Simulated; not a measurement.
Input and command of a calculation (plane waves; scalar-relativistic PAW potentials unless the input names others):

```yaml
crystal:
  lattice:
    - [0.0, 2.0138601, 2.02398]
    - [2.0340999, 0.0, 2.02398]
    - [2.0340999, 2.0138601, 0.0]
  atoms:
    - { symbol: Al, position: [0.0, 0.0, 0.0] }
basis:
  ecutwfc: 500
kpoints:
  mp_grid: { grid: [20, 20, 20] }
hamiltonian:
  xc: r2scan
scf:
  occupations: { method: gaussian, width: 0.15 }
  mixing: { algorithm: broyden, beta: 1.5, ndim: 1, preconditioner: none }
  max_iter: 50
output:
  forces: true
  eigenvalues: true
  stress: true
```

```bash
dft run input.yaml --threads 1 --pin off --max-ram 2560MiB --backend cpu --events-out ev --progress --plain --runs-dir out
```

Question: What will the program do with this input?

Answer: The program refuses it, because of mixing far too strong (scf.mixing: not typed → {"algorithm": "broyden", "beta": 1.5, "ndim": 1, "preconditioner": "none"}). Without that key it is accepted.

Abridged log:
```
Error: invalid value for `scf.mixing.beta`: must be finite and in (0, 1]; got 1.5
```